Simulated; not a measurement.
NiPt$_{3}$: do energies and stresses tell the same story?

Theory: DFT PBEsol, scalar-relativistic, plane waves, PAW.

Cutoff 420 eV; k points 12×12×12 on the computed 4-atom cell (Γ-centred); Gaussian smearing, width 0.10 eV; collinear spin from starting moments 0.7 0.14 0.14 0.14 μB.

Relaxed cell: Pm-3m, a = 3.824 Å, b = 3.824 Å, c = 3.824 Å, α = 90.00°, β = 90.00°, γ = 90.00°, 4 atoms in the primitive cell. Whether it is the stable form of this composition wasn't checked.

Energies at zero smearing and pressures from the stress tensor, at volumes with shape and atoms relaxed:
| V (Å³/atom) | E − E(first) (meV/atom) | P (GPa) |
| --- | --- | --- |
| 13.141 | 0.00 | 19.80 |
| 13.560 | -37.05 | 8.99 |
| 13.980 | -48.27 | 0.03 |
| 14.399 | -38.09 | -7.38 |
| 14.818 | -10.24 | -13.50 |

Check P = −dE/dV between neighbouring volumes, and get the bulk modulus from the pressures alone.

With 1 eV/Å³ = 160.2 GPa:
| middle V (Å³/atom) | −ΔE/ΔV (GPa) | mean P (GPa) |
| --- | --- | --- |
| 13.351 | 14.154 | 14.397 |
| 13.770 | 4.286 | 4.513 |
| 14.189 | -3.889 | -3.674 |
| 14.609 | -10.641 | -10.439 |

The two differ by 0.24 GPa at most. The mean of two end pressures misses the average over a step by about ΔV² P″/12, up to 0.17 GPa here; with that taken off 0.10 GPa remains. The stress is the derivative of the free energy, not of the energy at zero smearing, and with free energies 0.00 GPa remains. Around V = 13.980 Å³/atom, the two neighbours give B = −V ΔP/ΔV = 13.980 × 16.37 / 0.839 = 272.9 GPa, against B0 = 271.8 GPa from the Birch–Murnaghan fit of the energies.

Spin-orbit coupling is left out, which matters for the bands of heavy elements.

Only this magnetic start was tried.

Run times: 9 of the runs behind this (inputs of 4 atoms) took 16 to 84 s of wall time each (median 19 s), on one thread of Intel Xeon 6975P-C (Granite Rapids). For example: PBEsol single point (7 runs), 16 to 23 s each; PBEsol cell relaxation, 84 s. Launch command: `dft run input.yaml --threads 1 --pin off --max-ram 2560MiB --backend cpu --events-out ev --progress --plain --runs-dir out`. Each time covers all that its run computed. The hosts were shared, and the program was a development build.
